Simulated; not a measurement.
ScCuO2: input and output

The input, for the program (plane waves, PAW):

```yaml
crystal:
  lattice:
    - [3.1990282, 0.0, 0.0]
    - [-1.5995141, 2.77044127, 0.0]
    - [0.0, 0.0, 11.29353745]
  atoms:
    - { symbol: Cu, position: [0.3333, 0.6667, 0.25] }
    - { symbol: Cu, position: [0.6666, 0.3333, 0.75] }
    - { symbol: Sc, position: [0.0, 0.0, 0.0] }
    - { symbol: Sc, position: [0.0, 0.0, 0.5] }
    - { symbol: O, position: [0.3333, 0.6667, 0.08984] }
    - { symbol: O, position: [0.6666, 0.3333, 0.58984] }
    - { symbol: O, position: [0.3333, 0.6667, 0.41016] }
    - { symbol: O, position: [0.6667, 0.3334, 0.91016] }
  symmetry: { tolerance: 0.0003 }
kpoints:
  mp_grid: { grid: [9, 9, 3], shift: [0, 0, 0] }
  band_path:
    path:
      - [0.0, 0.0, 0.0]
      - [0.49999989, 1.4e-07, 0.0]
      - [0.33333326, 0.33333355, 0.0]
      - [0.0, 0.0, 0.0]
      - [0.0, 0.0, 0.5]
      - [0.49999989, 1.4e-07, 0.5]
      - [0.33333326, 0.33333355, 0.5]
      - [0.0, 0.0, 0.5]
      - [0.49999989, 1.4e-07, 0.5]
      - [0.49999989, 1.4e-07, 0.0]
      - [0.33333326, 0.33333355, 0.5]
    npoints: 6
magnetization:
  spin_polarized: false
scf:
  occupations: { method: fermi_dirac }
  lower_state_search: "off"
  max_iter: 200
hamiltonian:
  pseudopotentials: { kind: paw }
  xc: pbe
basis:
  ecutwfc: 420
  fft_grid_basis: typed
output:
  forces: true
  stress: true
  eigenvalues: true
  bader: true
  populations: true
  elf: true
  write_potential: true
  volumetric_format: npy
  dos:
    e_range: [-12, 8]
    de: 0.05
    projected: { site_lists: { Cu: [Cu], O: [O], Sc: [Sc] } }
checkpoint:
  read: saved_state
```

The run starts from an earlier solution of this cell. 

Output (shortened):

```
Warning: the atoms were moved onto the symmetric positions of the space group found under crystal.symmetry.tolerance 3.0e-4 (fractional; no operation is sought that the atoms, as they stand in a round, miss by more than twice it, and no atom is moved by as much as it), and the run uses the moved positions.
Pseudopotentials: kind: paw
Pseudopotential: Cu, paw, valence charge 19, recommended cutoff 420 eV (normal), Cu.paw
Pseudopotential: Sc, paw, valence charge 11, recommended cutoff 420 eV (normal), Sc.paw
Pseudopotential: O, paw, valence charge 6, recommended cutoff 420 eV (normal), O.paw
Functional definition: PBE
  exchange = pbe_x(kappa = kappa, mu = beta*pi^2/3)
  correlation = pbe_c(beta = beta)
Crystal: 8 atoms, lattice volume = 100.091 Å³
Basis set: ecut = 420 eV, 1981 PW (Γ), exchange–correlation on 48×48×160 points (8 copies of the dense FFT grid, shifted against one another)
Bands: 51, of which v1, the nominal top of the filled ones, is band 42 counted from 1 (41 counted from 0)
Symmetry: 24 space group operations
Space group: P63/mmc (ITA 194), of the structure as read, at distance tolerance 1.4e-3 Å
k-points: 24 of 243
Initial density: read from a saved state, or passed on in memory by an earlier SCF of this step, an earlier step, the calling program or the single point that the run made first
Functional: x = pbe(κ = 0.804, μ = 0.2195), c = pbe(β = 0.0667)
Free energy (F): -19800.6974 eV
Harris-Foulkes:  -19800.6974 eV  (|F-HF|=2.22e-8)
Internal energy: -19800.6974 eV  (E = F + TS)
E sigma→0 (E₀):  -19800.6974 eV
Entropy (-TS):    0.0000 eV (-0.001 meV/atom)
Fermi energy:    11.0134 eV
--- Per-component energies (eV) ---
  E_band       = -1237.1700
  E_kinetic    = 1831.5535
  E_local      = -13124.0808  (includes V_loc(G=0)·N_el)
  E_nonlocal   = 1138.4070
  E_hartree    = 5535.9932
  E_xc         = -685.3883
  E_vxc        = -869.2977  (∫ρ·V_xc dr)
  E_paw        = -5873.2651  (= ΣΔE_a)
  E_vpaw       = -1285.7518  (= ΣTr[D̂ρ^β])
  E_aug_tail   = 0.0105  (compensation charges beyond the density's cutoff)
  E_ewald      = -8623.9273
  E_smearing   =  0.0000  (= −TS)
--- Stress (GPa, compression-positive) ---
        5.0097       0.0000       0.0000
        0.0000       5.0097       0.0000
        0.0000       0.0000       8.1242
  P = ⅓ Tr σ = 6.0478 GPa (60.478 kbar)
--- Bader charges: 8 sites ---
  site symbol  charge [e]  shift [e]
     0     Cu      0.5517     0.0062
     1     Cu      0.5516     0.0062
     2     Sc      2.0209     0.0009
     3     Sc      2.0209     0.0009
     4      O     -1.2863     0.0035
     5      O     -1.2863     0.0035
     6      O     -1.2863     0.0035
     7      O     -1.2863     0.0035
```

Origin: a database entry at a rescaled volume.

Time and hardware: the run behind this (8 atoms in its input) took 1.9 min (wall time) on one thread (processor not recorded). The program was a development build.
